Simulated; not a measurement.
# NaBi: elastic constants, part 2 of 2

Aim: for NaBi, relax to small forces and stress and get the elastic tensor.

DFT PBE, scalar-relativistic, plane waves, PAW.

## (3) Strained cells: the elastic tensor

The input, input.yaml:

```yaml
crystal:
  lattice:
    - [3.4370634316, 0.0, 0.0]
    - [0.0, 3.4370634316, 0.0]
    - [0.0, 0.0, 4.9336795725]
  atoms:
    - { symbol: Na, position: [0.5, 0.5, 0.5] }
    - { symbol: Bi, position: [0.0, 0.0, 0.0] }
basis:
  ecutwfc: 420
kpoints:
  mp_grid: { grid: [12, 12, 10] }
hamiltonian:
  xc: pbe
scf:
  occupations: { method: fermi_dirac, width: 0.15 }
output:
  forces: true
  stress: true
  eigenvalues: true
elastic:
  mode: relaxed_ion
  amplitude: 0.005
```

The run is started by

```console
> dft run input.yaml --threads 1 --pin off --max-ram 2560MiB --backend cpu --events-out ev --progress --plain --runs-dir out
```

Output:

```text
Warning: RAYON_NUM_THREADS=1 ignored (pool sized by the plan → 1); use --threads N
band count auto-derived: 17 (N_el = 24.0; filled up to band 12; 16 by the electrons, moments and atoms)
Engine: dft, x86_64-unknown-linux-gnu
Pseudopotentials: kind: paw
Pseudopotential: Na, paw, valence charge 9, recommended cutoff 420 eV (normal), Na.paw
Pseudopotential: Bi, paw, valence charge 15, recommended cutoff 420 eV (normal), Bi.paw
Functional definition: PBE
  parameter kappa = 0.804
  parameter beta = 0.06672455060314922
  exchange = pbe_x(kappa = kappa, mu = beta*pi^2/3)
  correlation = pbe_c(beta = beta)
Crystal: 2 atoms, lattice volume = 58.284 Å³
Basis set: ecut = 420 eV, 1133 PW (Γ), exchange–correlation on 48×48×72 points (8 copies of the dense FFT grid, shifted against one another)
Bands: 17, of which v1, the nominal top of the filled ones, is band 12 counted from 1 (11 counted from 0)
Symmetry: 16 space group operations
Space group: P4/mmm (ITA 123), of the structure as read, at distance tolerance 3.9e-5 Å
k-points: 168 of 1440
Non-local potential: Na, projectors of the file, l = 0: 3, l = 1: 2, l = 2: 1
Non-local potential: Bi, projectors of the file, l = 0: 2, l = 1: 2, l = 2: 2, l = 3: 2
PAW form: soft (Blöchl's): semilocal exchange-correlation on the pseudo side does not see the compensation charge
PAW one-centre angular grid: Na, 110 points (default); XC on 64 Gauss nodes
PAW one-centre angular grid: Bi, 590 points (default); XC on 64 Gauss nodes
Initial density: superposition of atomic densities (neutral atoms: chi_scale 0, normalization atom), corrected by the library's trained network
Initial wavefunctions: pseudopotential atomic-orbital guess
Functional: x = pbe(κ = 0.804, μ = 0.2195149727645171), c = pbe(β = 0.06672455060314922)
SCF iter   1: F=—  HF=-13883.624811 eV  |F-HF|=—  |Δ(HF+E_count)|=         —  Δρ=2.74e-3  dr2=1.12e-2  ethr=1.77e-3  ⟨swp⟩=5.6  Hψ=13382  notcnv=0
preconditioner: auto → Kerker (q_TF=auto, 2.353 Å⁻¹)  [metal: Δε(μ)=0.041 eV  Ē_g=9.879 eV  σ=0.150 eV  W_gap=0.07  n_scr=14 (ndim 8)  ℏωp=11.9 eV  f_vac=0.000  D(μ)=0.83/eV (n_scr^D=2)]
SCF iter   2: F=—  HF=-13883.621827 eV  |F-HF|=—  |Δ(HF+E_count)|=   2.98e-3  Δρ=1.90e-3  dr2=5.87e-3  ethr=4.65e-5  ⟨swp⟩=1.1  Hψ=4227  notcnv=0
SCF iter   3: F=—  HF=-13883.620080 eV  |F-HF|=—  |Δ(HF+E_count)|=   1.75e-3  Δρ=7.47e-4  dr2=6.23e-4  ethr=2.45e-5  ⟨swp⟩=2.0  Hψ=3394  notcnv=0
SCF iter   4: F=—  HF=-13883.619919 eV  |F-HF|=—  |Δ(HF+E_count)|=   1.61e-4  Δρ=4.80e-4  dr2=1.87e-4  ethr=2.59e-6  ⟨swp⟩=2.2  Hψ=3926  notcnv=0
SCF iter   5: F=—  HF=-13883.619908 eV  |F-HF|=—  |Δ(HF+E_count)|=   1.02e-5  Δρ=2.46e-4  dr2=3.07e-5  ethr=7.78e-7  ⟨swp⟩=2.0  Hψ=4202  notcnv=0
SCF iter   6: F=—  HF=-13883.619853 eV  |F-HF|=—  |Δ(HF+E_count)|=   5.57e-5  Δρ=7.98e-5  dr2=3.01e-6  ethr=1.28e-7  ⟨swp⟩=2.0  Hψ=4179  notcnv=0
SCF iter   7: F=—  HF=-13883.619850 eV  |F-HF|=—  |Δ(HF+E_count)|=   2.77e-6  Δρ=1.63e-5  dr2=2.07e-7  ethr=1.26e-8  ⟨swp⟩=2.0  Hψ=4875  notcnv=0
SCF iter   8: F=—  HF=-13883.619857 eV  |F-HF|=—  |Δ(HF+E_count)|=   7.18e-6  Δρ=6.95e-6  dr2=2.66e-8  ethr=8.62e-10  ⟨swp⟩=2.4  Hψ=3639  notcnv=0
SCF iter   9: F=—  HF=-13883.619857 eV  |F-HF|=—  |Δ(HF+E_count)|=   5.34e-9  Δρ=1.79e-6  dr2=2.39e-9  ethr=1.11e-10  ⟨swp⟩=2.5  Hψ=4199  notcnv=0
SCF iter  10: F=—  HF=-13883.619857 eV  |F-HF|=—  |Δ(HF+E_count)|=  9.37e-10  Δρ=2.30e-7  dr2=6.54e-11  ethr=9.95e-12  ⟨swp⟩=2.0  Hψ=4206  notcnv=0
[... 3 lines left out ...]
the search or the solves at the SCF's close seem to have found levels that the self-consistency loop had missed (the run counts 2). By its estimate they hold under 1e-12 electrons; where the run keeps them, the occupations were computed again with them
SCF 1 converged in 13 iterations: F = -13883.619857 eV  dr2 = 6.92e-15
Crystal: 2 atoms, lattice volume = 57.701 Å³
Basis set: ecut = 420 eV, 1121 PW (Γ), exchange–correlation on 48×48×72 points (8 copies of the dense FFT grid, shifted against one another)
Symmetry: 8 space group operations
k-points: 294 of 1440
Initial density: handed on by an earlier stage of this run
Initial wavefunctions: those handed on with the density
[... 2 lines left out ...]
preconditioner: auto → Kerker (q_TF=auto, 2.357 Å⁻¹)  [metal: Δε(μ)=0.014 eV  Ē_g=9.914 eV  σ=0.150 eV  W_gap=0.02  n_scr=14 (ndim 8)  ℏωp=12.0 eV  f_vac=0.000  D(μ)=0.77/eV (n_scr^D=2)]
[... 9 lines left out ...]
SCF 2 converged in 10 iterations: F = -13883.618649 eV  dr2 = 5.50e-14
Crystal: 2 atoms, lattice volume = 58.866 Å³
Basis set: ecut = 420 eV, 1141 PW (Γ), exchange–correlation on 48×48×72 points (8 copies of the dense FFT grid, shifted against one another)
[... 2 lines left out ...]
preconditioner: auto → Kerker (q_TF=auto, 2.349 Å⁻¹)  [metal: Δε(μ)=0.024 eV  Ē_g=9.818 eV  σ=0.150 eV  W_gap=0.04  n_scr=14 (ndim 8)  ℏωp=11.9 eV  f_vac=0.000  D(μ)=0.82/eV (n_scr^D=2)]
[... 9 lines left out ...]
SCF 3 converged in 10 iterations: F = -13883.618753 eV  dr2 = 6.17e-15
Crystal: 2 atoms, lattice volume = 58.575 Å³
[... 1 line left out ...]
preconditioner: auto → Kerker (q_TF=auto, 2.351 Å⁻¹)  [metal: Δε(μ)=0.021 eV  Ē_g=9.845 eV  σ=0.150 eV  W_gap=0.03  n_scr=14 (ndim 8)  ℏωp=11.9 eV  f_vac=0.000  D(μ)=0.81/eV (n_scr^D=2)]
[... 6 lines left out ...]
SCF 4 converged in 7 iterations: F = -13883.619575 eV  dr2 = 6.92e-14
Crystal: 2 atoms, lattice volume = 57.992 Å³
Basis set: ecut = 420 eV, 1129 PW (Γ), exchange–correlation on 48×48×72 points (8 copies of the dense FFT grid, shifted against one another)
[... 1 line left out ...]
preconditioner: auto → Kerker (q_TF=auto, 2.355 Å⁻¹)  [metal: Δε(μ)=0.019 eV  Ē_g=9.894 eV  σ=0.150 eV  W_gap=0.03  n_scr=14 (ndim 8)  ℏωp=11.9 eV  f_vac=0.000  D(μ)=0.79/eV (n_scr^D=2)]
[... 6 lines left out ...]
SCF 5 converged in 7 iterations: F = -13883.619562 eV  dr2 = 6.72e-15
Basis set: ecut = 420 eV, 1125 PW (Γ), exchange–correlation on 48×48×72 points (8 copies of the dense FFT grid, shifted against one another)
[... 2 lines left out ...]
preconditioner: auto → Kerker (q_TF=auto, 2.357 Å⁻¹)  [metal: Δε(μ)=0.010 eV  Ē_g=9.909 eV  σ=0.150 eV  W_gap=0.02  n_scr=14 (ndim 8)  ℏωp=12.0 eV  f_vac=0.000  D(μ)=0.80/eV (n_scr^D=2)]
[... 9 lines left out ...]
SCF 6 converged in 10 iterations: F = -13883.619022 eV  dr2 = 5.25e-14
[... 2 lines left out ...]
preconditioner: auto → Kerker (q_TF=auto, 2.349 Å⁻¹)  [metal: Δε(μ)=0.013 eV  Ē_g=9.820 eV  σ=0.150 eV  W_gap=0.02  n_scr=14 (ndim 8)  ℏωp=11.9 eV  f_vac=0.000  D(μ)=0.79/eV (n_scr^D=2)]
[... 8 lines left out ...]
SCF 7 converged in 9 iterations: F = -13883.619037 eV  dr2 = 5.80e-14
[... 1 line left out ...]
preconditioner: auto → Kerker (q_TF=auto, 2.351 Å⁻¹)  [metal: Δε(μ)=0.019 eV  Ē_g=9.843 eV  σ=0.150 eV  W_gap=0.03  n_scr=14 (ndim 8)  ℏωp=11.9 eV  f_vac=0.000  D(μ)=0.80/eV (n_scr^D=2)]
[... 6 lines left out ...]
SCF 8 converged in 7 iterations: F = -13883.619649 eV  dr2 = 6.37e-14
[... 1 line left out ...]
preconditioner: auto → Kerker (q_TF=auto, 2.355 Å⁻¹)  [metal: Δε(μ)=0.019 eV  Ē_g=9.891 eV  σ=0.150 eV  W_gap=0.03  n_scr=14 (ndim 8)  ℏωp=11.9 eV  f_vac=0.000  D(μ)=0.80/eV (n_scr^D=2)]
[... 6 lines left out ...]
SCF 9 converged in 7 iterations: F = -13883.619649 eV  dr2 = 3.00e-15
Crystal: 2 atoms, lattice volume = 58.282 Å³
Symmetry: 4 space group operations
k-points: 434 of 1440
[... 2 lines left out ...]
preconditioner: auto → Kerker (q_TF=auto, 2.353 Å⁻¹)  [metal: Δε(μ)=0.017 eV  Ē_g=9.867 eV  σ=0.150 eV  W_gap=0.03  n_scr=14 (ndim 8)  ℏωp=11.9 eV  f_vac=0.000  D(μ)=0.80/eV (n_scr^D=2)]
[... 8 lines left out ...]
SCF 10 converged in 9 iterations: F = -13883.619670 eV  dr2 = 6.82e-14
[... 10 lines left out ...]
SCF 11 converged in 9 iterations: F = -13883.619670 eV  dr2 = 2.28e-14
Crystal: 2 atoms, lattice volume = 58.283 Å³
[... 1 line left out ...]
preconditioner: auto → Kerker (q_TF=auto, 2.353 Å⁻¹)  [metal: Δε(μ)=0.026 eV  Ē_g=9.867 eV  σ=0.150 eV  W_gap=0.04  n_scr=14 (ndim 8)  ℏωp=11.9 eV  f_vac=0.000  D(μ)=0.80/eV (n_scr^D=2)]
[... 6 lines left out ...]
SCF 12 converged in 7 iterations: F = -13883.619810 eV  dr2 = 2.69e-14
[... 7 lines left out ...]
SCF 13 converged in 7 iterations: F = -13883.619810 eV  dr2 = 2.66e-14
k-points: 258 of 1440
[... 2 lines left out ...]
preconditioner: auto → Kerker (q_TF=auto, 2.353 Å⁻¹)  [metal: Δε(μ)=0.004 eV  Ē_g=9.868 eV  σ=0.150 eV  W_gap=0.01  n_scr=14 (ndim 8)  ℏωp=11.9 eV  f_vac=0.000  D(μ)=0.80/eV (n_scr^D=2)]
[... 8 lines left out ...]
SCF 14 converged in 9 iterations: F = -13883.619712 eV  dr2 = 3.73e-14
[... 10 lines left out ...]
SCF 15 converged in 9 iterations: F = -13883.619712 eV  dr2 = 1.34e-14
[... 1 line left out ...]
preconditioner: auto → Kerker (q_TF=auto, 2.353 Å⁻¹)  [metal: Δε(μ)=0.019 eV  Ē_g=9.868 eV  σ=0.150 eV  W_gap=0.03  n_scr=14 (ndim 8)  ℏωp=11.9 eV  f_vac=0.000  D(μ)=0.80/eV (n_scr^D=2)]
[... 1 line left out ...]
SCF iter   3: F=—  HF=-13883.619821 eV  |F-HF|=—  |Δ(HF+E_count)|=   4.21e-6  Δρ=9.21e-8  dr2=2.31e-12  ethr=1.00e-12  ⟨swp⟩=2.0  Hψ=7601  notcnv=0
SCF iter   4: F=—  HF=-13883.619821 eV  |F-HF|=—  |Δ(HF+E_count)|=  2.00e-11  Δρ=4.22e-8  dr2=1.05e-12  ethr=1.00e-12  ⟨swp⟩=5.0  Hψ=15534  notcnv=0
SCF iter   5: F=—  HF=-13883.619821 eV  |F-HF|=—  |Δ(HF+E_count)|=    0.00e0  Δρ=1.17e-8  dr2=2.10e-13  ethr=4.39e-15 (applied; sched 1.00e-12)  ⟨swp⟩=2.0  Hψ=7183  notcnv=0
SCF iter   6: F=-13883.619821 eV  HF=-13883.619821 eV  |F-HF|=1.27e-11  |Δ(HF+E_count)|=  5.46e-12  Δρ=3.58e-9  dr2=2.85e-14  ethr=1.00e-12  ⟨swp⟩=4.4  Hψ=12638  notcnv=0
SCF 16 converged in 6 iterations: F = -13883.619821 eV  dr2 = 2.85e-14
SCF iter   1: F=—  HF=-13883.619805 eV  |F-HF|=—  |Δ(HF+E_count)|=         —  Δρ=4.27e-5  dr2=2.19e-8  ethr=1.00e-12  ⟨swp⟩=9.7  Hψ=32747  notcnv=0
SCF iter   2: F=—  HF=-13883.619817 eV  |F-HF|=—  |Δ(HF+E_count)|=   1.22e-5  Δρ=2.16e-5  dr2=5.60e-9  ethr=1.00e-12  ⟨swp⟩=2.0  Hψ=9665  notcnv=0
SCF iter   3: F=—  HF=-13883.619821 eV  |F-HF|=—  |Δ(HF+E_count)|=   4.21e-6  Δρ=9.20e-8  dr2=2.31e-12  ethr=1.00e-12  ⟨swp⟩=2.0  Hψ=7601  notcnv=0
SCF iter   4: F=—  HF=-13883.619821 eV  |F-HF|=—  |Δ(HF+E_count)|=  1.46e-11  Δρ=4.22e-8  dr2=1.07e-12  ethr=1.00e-12  ⟨swp⟩=5.0  Hψ=15585  notcnv=0
SCF iter   5: F=—  HF=-13883.619821 eV  |F-HF|=—  |Δ(HF+E_count)|=  3.64e-12  Δρ=1.17e-8  dr2=2.14e-13  ethr=4.44e-15 (applied; sched 1.00e-12)  ⟨swp⟩=2.0  Hψ=7182  notcnv=0
SCF iter   6: F=-13883.619821 eV  HF=-13883.619821 eV  |F-HF|=5.46e-12  |Δ(HF+E_count)|=    0.00e0  Δρ=3.61e-9  dr2=2.89e-14  ethr=1.00e-12  ⟨swp⟩=4.4  Hψ=12647  notcnv=0
SCF 17 converged in 6 iterations: F = -13883.619821 eV  dr2 = 2.89e-14
SCF converged after 13 iterations
Free energy (F): -13883.619857 eV
Harris-Foulkes:  -13883.619857 eV  (|F-HF|=1.82e-12)
Internal energy: -13883.560933 eV  (E = F + TS)
E sigma→0 (E₀):  -13883.590395 eV
Entropy (-TS):   -0.058924 eV (-29.462 meV/atom)
Fermi energy:    7.369770 eV
--- Per-component energies (eV) ---
  E_band       = -327.838019
  E_kinetic    = 423.334433
  E_local      = -2813.333981  (includes V_loc(G=0)·N_el)
  E_nonlocal   = 674.003535
  E_hartree    = 954.137022
  E_xc         = -190.014519
  E_vxc        = -194.106749  (∫ρ·V_xc dr)
  E_paw        = -10926.461800  (= ΣΔE_a)
  E_vpaw       = -326.008818  (= ΣTr[D̂ρ^β])
  E_aug_tail   = -0.000484  (compensation charges beyond the density's cutoff)
  E_ewald      = -2005.225138
  E_smearing   = -0.058924  (= −TS)
  E_closure    = 0.000000  (closes the sum)
  Σ components = -13883.619857   (vs F -13883.619857, Δ=0.00e0)
--- Forces (eV/Å), atoms counted from 1 ---
  atom   1  Na     0.00000000     0.00000000     0.00000000
  atom   2  Bi    -0.00000000     0.00000000     0.00000000
  max |Σ_I F_I| component: 4.34e-29 eV/Å
--- Stress (GPa, compression-positive) ---
       -0.000067       0.000000       0.000000
        0.000000      -0.000067       0.000000
        0.000000       0.000000      -0.000841
  P = ⅓ Tr σ = -0.0003 GPa (-0.003 kbar)
--- Band table (eV; the first three rows and the last of 168) ---
  k-point 0: bands = ["-45.1710", "-17.0829", "-17.0779", "-17.0779", "-15.2557", "-15.0747", "-15.0617", "-15.0180", "-15.0180", "-4.3833", "5.4424", "7.7910", "10.2776", "10.2776", "13.5187", "14.1151", "18.4657"]
  k-point 1: bands = ["-45.1710", "-17.0831", "-17.0779", "-17.0779", "-15.2556", "-15.0747", "-15.0614", "-15.0180", "-15.0180", "-4.3681", "5.0598", "8.3360", "10.2923", "10.2923", "13.5546", "14.1656", "18.2828"]
  k-point 2: bands = ["-45.1710", "-17.0836", "-17.0780", "-17.0780", "-15.2556", "-15.0747", "-15.0606", "-15.0179", "-15.0179", "-4.3277", "4.3954", "9.4871", "10.3316", "10.3316", "13.6537", "14.3171", "17.4474"]
  k-point 167: bands = ["-45.1670", "-17.1181", "-17.1181", "-17.0748", "-15.1817", "-15.0670", "-15.0670", "-14.9926", "-14.9607", "-1.3654", "5.1423", "5.1423", "7.2391", "10.4627", "10.9297", "10.9297", "12.9550"]
--- Elastic constants: 4 strain directions × 4 members + reference (group order 16) ---
  dense FFT box of the reference and of every strained cell: 24×24×36
  strains applied: 11, 33, 23, 12; error gains: componentwise 1.00 (the most a stress slope's error grows in a printed constant), spectral 1.41 (1 for all six strains in a standard setting)
  C = ∂σ_k/∂η_j (tension-positive GPa; Voigt order 11 22 33 23 13 12):
        63.429     15.105     14.805      0.000      0.000     -0.000
        15.105     63.429     14.805      0.000      0.000     -0.000
        14.804     14.804     45.441      0.000      0.000     -0.000
         0.000      0.000      0.000     10.265      0.000      0.000
         0.000      0.000      0.000      0.000     10.265      0.000
        -0.000     -0.000      0.000      0.000      0.000      7.973
  reference stress σ⁰ (GPa):      0.000      0.000      0.001     -0.000     -0.000     -0.000
  C* (energy form; C + prestress term) asymmetry max|C*_kj − C*_jk| = 3.584e-4 GPa — a small one proves nothing (zero by symmetry where the batch's group is 432, −43m or m−3m); a large one is finite-difference/SCF noise where every solve meets its electron count
  moduli (Voigt/Reuss/Hill, GPa): K = 29.08/28.41/28.74   G = 14.21/11.98/13.09   E = 34.10   ν = 0.302
  mechanically stable: yes (min eigenvalue of sym C = 7.97 GPa)
  strain η (Voigt 11):  stress-route row diagonal C_11 = 63.43 GPa, energy-path curvature d²(F+E_count+ΔE)/dδ²/Ω₀ = 63.47 GPa
    cells at ±δ against ±2δ: C11 63.48 and 63.61 GPa, apart by 0.22 % of the column's largest entry
         δ    σ_11 (GPa)             F (eV)   n_scf  n_hpsi   n_pw
    -1.000e-2      -0.6790      -13883.6186495      10  107595   1148   relax 0 steps, max|allowed force component| 2.52e-29 eV/Å
    -5.000e-3      -0.3280      -13883.6195623       7  104949   1152   relax 0 steps, max|allowed force component| 6.26e-30 eV/Å
     5.000e-3       0.3067      -13883.6195755       7   99905   1176   relax 0 steps, max|allowed force component| 2.47e-32 eV/Å
     1.000e-2       0.5933      -13883.6187532      10  103485   1176   relax 0 steps, max|allowed force component| 2.56e-29 eV/Å
  strain η (Voigt 33):  stress-route row diagonal C_33 = 45.44 GPa, energy-path curvature d²(F+E_count+ΔE)/dδ²/Ω₀ = 45.47 GPa
    cells at ±δ against ±2δ: C33 45.43 and 45.39 GPa, apart by 0.09 % of the column's largest entry
         δ    σ_33 (GPa)             F (eV)   n_scf  n_hpsi   n_pw
    -1.000e-2      -0.4625      -13883.6190223      10   61632   1146   relax 0 steps, max|allowed force component| 3.30e-30 eV/Å
    -5.000e-3      -0.2287      -13883.6196488       7   53849   1146   relax 0 steps, max|allowed force component| 1.62e-29 eV/Å
     5.000e-3       0.2256      -13883.6196493       7   57431   1176   relax 0 steps, max|allowed force component| 9.47e-30 eV/Å
     1.000e-2       0.4453      -13883.6190373       9   57228   1192   relax 0 steps, max|allowed force component| 2.85e-29 eV/Å
  strain η (Voigt 23):  stress-route row diagonal C_44 = 10.27 GPa, energy-path curvature d²(F+E_count+ΔE)/dδ²/Ω₀ = 10.29 GPa
    cells at ±δ against ±2δ: C44 10.27 and 10.27 GPa, apart by 0.07 % of the column's largest entry
         δ    σ_23 (GPa)             F (eV)   n_scf  n_hpsi   n_pw
    -1.000e-2      -0.1027      -13883.6196697       9  148965   1160   relax 0 steps, max|allowed force component| 0.00e0 eV/Å
    -5.000e-3      -0.0513      -13883.6198102       7  143124   1160   relax 0 steps, max|allowed force component| 0.00e0 eV/Å
     5.000e-3       0.0513      -13883.6198102       7  141505   1160   relax 0 steps, max|allowed force component| 0.00e0 eV/Å
     1.000e-2       0.1027      -13883.6196697       9  146810   1160   relax 0 steps, max|allowed force component| 0.00e0 eV/Å
  strain η (Voigt 12):  stress-route row diagonal C_66 = 7.97 GPa, energy-path curvature d²(F+E_count+ΔE)/dδ²/Ω₀ = 7.97 GPa
    cells at ±δ against ±2δ: C66 7.97 and 7.98 GPa, apart by 0.03 % of the column's largest entry
         δ    σ_12 (GPa)             F (eV)   n_scf  n_hpsi   n_pw
    -1.000e-2      -0.0798      -13883.6197115       9   91034   1160   relax 0 steps, max|allowed force component| 9.86e-32 eV/Å
    -5.000e-3      -0.0399      -13883.6198211       6   89375   1160   relax 0 steps, max|allowed force component| 2.50e-29 eV/Å
     5.000e-3       0.0399      -13883.6198211       6   88237   1160   relax 0 steps, max|allowed force component| 2.50e-29 eV/Å
     1.000e-2       0.0798      -13883.6197115       9   95513   1160   relax 0 steps, max|allowed force component| 0.00e0 eV/Å
```

Wall time 2.7 min (1 thread of Intel Xeon Platinum 8488C (Sapphire Rapids), shared host); peak memory 0.71 GiB.

Derived from the tensor and the density, 6.609 g/cm³, with v_l = √((B+4G/3)/ρ), v_t = √(G/ρ), v_m = [(2/v_t³+1/v_l³)/3]^(−1/3) and Θ = (ħ/k_B)·v_m·(6π²n/V)^(1/3):

| quantity | value |
| --- | --- |
| bulk modulus B | 28.7 GPa |
| shear modulus G | 13.1 GPa |
| B/G | 2.20 |
| universal anisotropy index | 0.95 |
| sound speeds v_l, v_t | 2644, 1407 m/s |
| Debye temperature Θ | 152 K |

Young's modulus by Cartesian direction:

```csv
direction,E (GPa)
"(1, 0, 0)",57
"(0, 1, 0)",57
"(0, 0, 1)",40
"(1, 1, 0)",26
"(1, 0, 1)",31
"(0, 1, 1)",31
"(1, 1, 1)",25
```

## (4) What came out

This closing draws on all 2 parts.

```
                    quantity           value
 C11, C12, C44 (relaxed-ion)  63, 15, 10 GPa
 C33, C13, C66 (relaxed-ion)   45, 15, 8 GPa
B, G, E (Hill) (relaxed-ion)  29, 13, 34 GPa
 Poisson ratio (relaxed-ion)            0.30
           Debye temperature           152 K
```

What this shows: It is stable against strain: the least eigenvalue of C is 8 GPa. By Pugh's rule of thumb B/G = 2.20 (over 1.75) points to a ductile solid; Young's modulus ranges from about 25 to 57 GPa with direction. Against the measured Debye temperature of NaBi, 140 K (“Superconducting properties and electronic structure of NaBi”, 2014, arxiv:1403.3869), the calculated 152 K is off by +8.7 %. Spin-orbit coupling is left out for Bi. In a metal such response values depend on mesh and smearing, which were not converged here.
